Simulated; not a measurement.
Is this Fe$_{3}$Si result the lowest state?

System: Fe$_{3}$Si, an experimental structure (space group Fm-3m); the cell holds 4 atoms. Source: COD entry 9015110; it may be a high-temperature, high-pressure or metastable form.

Theory: development build ahead of 0.2.0, DFT, PBE, PAW, plane waves, scalar-relativistic.

```yaml
crystal:
  lattice:
    - [0.0, 2.8275, 2.8275]
    - [2.8275, 0.0, 2.8275]
    - [2.8275, 2.8275, 0.0]
  atoms:
    - { symbol: Fe, position: [0.5, 0.5, 0.5], spin: 5.6 }
    - { symbol: Fe, position: [0.25, 0.25, 0.25], spin: -5.6 }
    - { symbol: Fe, position: [0.75, 0.75, 0.75], spin: 5.6 }
    - { symbol: Si, position: [0.0, 0.0, 0.0] }
magnetization:
  spin_polarized: true
hamiltonian:
  xc: pbe
  pseudopotentials: { kind: paw }
basis:
  ecutwfc: 420
kpoints:
  mp_grid: { grid: [8, 8, 8] }
scf:
  occupations: { method: fermi_dirac, width: 0.1 }
  lower_state_search: "off"
output:
  forces: true
  stress: true
```

Command:
```sh
dft run input.yaml --threads 2 --pin off --max-ram 5120MiB --backend cpu --events-out ev --progress --plain --runs-dir out
```

Wall time and machine: 13 s on 2 threads of Arm Neoverse V2, with other jobs on the host, peak memory 0.39 GiB.

The end of the output:

```
SCF converged after 31 iterations
Magnetization: 5.0501 μB (28.5250 up, 23.4750 down)
Absolute magnetization: 5.4989 μB (∫|ρ↑−ρ↓|, with the PAW one-centre terms)
Spin contamination: 0.0895 ħ² per cell (⟨S²⟩ above its minimum at these occupations)
Per-site moments (μB) at R_I (Å): [(2.5354, 1.0100), (1.3426, 1.0100), (1.3426, 1.0100), (-0.0629, 1.0100)]
Free energy (F): -14078.554226 eV
Harris-Foulkes:  -14078.554226 eV  (|F-HF|=1.16e-8)
Internal energy: -14078.447211 eV  (E = F + TS)
E sigma→0 (E₀):  -14078.500718 eV
Entropy (-TS):   -0.107016 eV (-26.754 meV/atom)
Fermi energy:    17.641739 eV
--- Forces (eV/Å), atoms counted from 1 ---
  atom   1  Fe     0.00000000    -0.00000000    -0.00000000
  atom   2  Fe     0.00000000    -0.00000000     0.00000000
  atom   3  Fe    -0.00000000     0.00000000     0.00000000
  atom   4  Si    -0.00000000     0.00000000    -0.00000000
--- Stress (GPa, compression-positive) ---
       -5.853638      -0.000000       0.000000
        0.000000      -5.853638      -0.000000
        0.000000      -0.000000      -5.853638
  P = ⅓ Tr σ = -5.8536 GPa (-58.536 kbar)
```

Site moments are taken inside atomic spheres and don't add up to the total.

Question: Has the SCF ended in the lowest solution? If not, by how much is it too high?

Answer: As far as the runs go, yes: it is the lowest of 2 states reached by 16 converged runs, and the next lies 250 meV/atom higher (non-magnetic (no spin polarisation), no gap on the k-mesh). That doesn't prove a ground state. Orders that need a larger cell or non-collinear spins weren't tried.
